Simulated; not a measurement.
Input and command of a calculation (plane waves; scalar-relativistic PAW potentials unless the input names others):

```yaml
crystal:
  lattice:
    - [4.1490563954, 0.0, 0.0]
    - [-2.0745281977, 3.5931882401, 0.0]
    - [0.0, 0.0, 6.5862500392]
  atoms:
    - { symbol: Ga, position: [0.6666666667, 0.3333333333, 0.50005449] }
    - { symbol: Ga, position: [0.3333333333, 0.6666666667, 5.449e-05] }
    - { symbol: P, position: [0.6666666667, 0.3333333333, 0.87394551] }
    - { symbol: P, position: [0.3333333333, 0.6666666667, 0.37394551] }
basis:
  ecutwfc: 420
kpoints:
  mp_grid: { grid: [12, 12, 4] }
hamiltonian:
  xc: pbesol
scf:
  occupations: { method: gaussian, width: 0.05 }
  algorithm: direct_min
output:
  forces: true
  eigenvalues: true
  stress: true
```

```bash
dft run input.yaml --threads 1 --pin off --max-ram 2560MiB --backend cpu --events-out ev --progress --plain --runs-dir out
```

Abridged log:
```
Basis set: ecut = 420 eV, 1901 PW (Γ), exchange–correlation on 60×60×90 points (8 copies of the dense FFT grid, shifted against one another)
Bands: 22, of which v1, the nominal top of the filled ones, is band 18 counted from 1 (17 counted from 0)
Symmetry: 12 space group operations
k-points: 57 of 576 (time reversal used)
SCF iter   1: F=—  HF=-8967.342357 eV  |F-HF|=—  |Δ(HF+E_count)|=         —  Δρ=4.16e-3  dr2=2.78e-2  ethr=1.77e-3  ⟨swp⟩=6.7  Hψ=5418  notcnv=0
SCF iter   2: F=—  HF=-8967.339093 eV  |F-HF|=—  |Δ(HF+E_count)|=   3.26e-3  Δρ=2.37e-3  dr2=8.50e-3  ethr=7.71e-5  ⟨swp⟩=4.4  Hψ=3511  notcnv=0  defer=30
SCF iter   3: F=—  HF=-8967.335848 eV  |F-HF|=—  |Δ(HF+E_count)|=   3.25e-3  Δρ=5.63e-4  dr2=5.18e-4  ethr=1.37e-6  ⟨swp⟩=4.1  Hψ=5646  notcnv=0  defer=5
SCF iter   4: F=—  HF=-8967.335671 eV  |F-HF|=—  |Δ(HF+E_count)|=   1.77e-4  Δρ=4.61e-5  dr2=2.27e-6  ethr=1.37e-6  ⟨swp⟩=2.1  Hψ=2314  notcnv=0  defer=1
SCF iter   5: F=-8967.335670 eV  HF=-8967.335670 eV  |F-HF|=5.62e-9  |Δ(HF+E_count)|=   1.05e-6  Δρ=3.63e-6  dr2=8.15e-9  ethr=6.32e-9  ⟨swp⟩=4.1  Hψ=3615  notcnv=0  defer=1
the search or the solves at the SCF's close may have found levels that the self-consistency loop had missed (the run counts none). By its estimate they hold under 1e-12 electrons; where the run keeps them, the occupations were computed again with them
SCF 1 converged in 5 iterations: F = -8967.335670 eV  dr2 = 8.15e-9
  Residual-converged pass: ⟨swp⟩=4.0  Hψ=3653  notcnv=0  max |occ|·‖R‖ = 6.6e-6 eV (tolerance 6.7e-6 eV) dr2=9.46e-9  dr2_onsite=1.17e-8  max |Δocc| = 4.1e-9
SCF converged after 5 iterations
Stability not checked: this state was not tested for a lower state beside it, because a direct minimisation reached the state, and no test of it is asked (direct_minimisation; see scf.lower_state_search)
Free energy (F): -8967.335670 eV
Harris-Foulkes:  -8967.335670 eV  (|F-HF|=5.62e-9)
Internal energy: -8967.335670 eV  (E = F + TS)
E sigma→0 (E₀):  -8967.335670 eV
Entropy (-TS):    0.000000 eV ( 0.000 meV/atom)
Fermi energy:    5.010295 eV
--- Forces (eV/Å), atoms counted from 1 ---
  atom   1  Ga     0.00000000     0.00000000    -0.14104089
  atom   2  Ga     0.00000000     0.00000000    -0.14104089
  atom   3  P      0.00000000     0.00000000     0.14106440
  atom   4  P      0.00000000     0.00000000     0.14106440
--- Stress (GPa, compression-positive) ---
      -11.812679       0.000000       0.000000
        0.000000     -11.812679       0.000000
        0.000000       0.000000      -8.086791
  P = ⅓ Tr σ = -10.5707 GPa (-105.707 kbar)
```

Apart from outputs and empty bands, the input differs from a reference run on usual settings in hamiltonian.xc: "lda" → "pbesol"; scf.algorithm: not typed → "direct_min". The reference, at the same geometry (not necessarily relaxed), gave pressure -11.95 GPa, largest force 0.123 eV/Å, gap on the mesh 0.15 eV. This run converged in 5 SCF iterations (reference: 7) with a total energy on another zero, pressure -10.57 GPa, largest force 0.141 eV/Å, gap on the mesh 0.29 eV.

It took 41 s on 1 thread of Intel(R) Xeon(R) Processor @ 2.50GHz (Skylake/Cascade Lake) (shared host), peak memory 0.5 GiB.